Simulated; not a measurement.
**NbB2: frozen-core PAW against all-electron methods**

```yaml
crystal:
  lattice:
    - [3.17220, 0.00000, 0.00000]
    - [-1.58610, 2.74721, 0.00000]
    - [0.00000, 0.00000, 3.27000]
  atoms:
    - { symbol: Nb, position: [0.00000, 0.00000, 0.00000] }
    - { symbol: B, position: [0.33333, 0.66667, 0.50000] }
    - { symbol: B, position: [0.66667, 0.33333, 0.50000] }
```

Atom numbers follow the list: Nb1, B2, B3.

The geometry is COD entry 1510778, unchecked; take it as a test cell. The listed cell was then made from it by scaling, straining or moving an atom.

Spin polarisation is left out, and whether a magnetic state lies lower isn't shown here.

All numbers are computed: DFT, PBEsol, PAW with the program's default frozen-core files, scalar-relativistic; DFT, PBEsol, all-electron PAW with datasets made for the crystal, scalar-relativistic; DFT, PBEsol, all-electron LAPW, scalar-relativistic.

For PAW: a Γ-centred 15×15×13 k mesh, Fermi–Dirac smearing of 0.08 eV, cutoff 420 eV, no spin polarisation; the PAW files were made with PBE, and the program remakes their frozen cores for this functional. The crystal-made all-electron datasets (AE datasets) take a cutoff of 300 eV at this cell. LAPW targets a basis error of 1 meV/atom. The runs share mesh, smearing and spin set-up. Plane-wave (PAW) pressures include the program's estimate of the Pulay term.

Stress and pressure are positive in compression.

The change that made this cell: equal xx and yy strain of +2 %.

Spin–orbit coupling is left out, which moves gradients at and beside heavy atoms by some per cent and at worst by a factor of two.

In a metal, gradients converge slowly with the k mesh: the values move by tens of per cent from one mesh to another, at times in sign, so only the comparison on one mesh counts.

```csv
quantity,PAW,AE datasets,LAPW
pressure (GPa),-12.32,-12.36,-12.36
stress xx (GPa),-15.62,-15.66,-15.67
stress zz (GPa),-5.74,-5.75,-5.75
largest principal field gradient Vzz at Nb1 (10²¹ V/m²),3.60,3.57,–
```

PAW's pressure differs from the LAPW value by +0.04 GPa.

Run times: 3 timed runs behind this (inputs of 3 atoms) needed 7 to 40 s of wall time each, on one thread of Arm Neoverse V1. Launch command: `dft run input.yaml --threads 1 --pin off --max-ram 4096MiB --backend cpu --events-out ev --progress --plain --runs-dir out`. The hosts were shared, and the program was a development build.
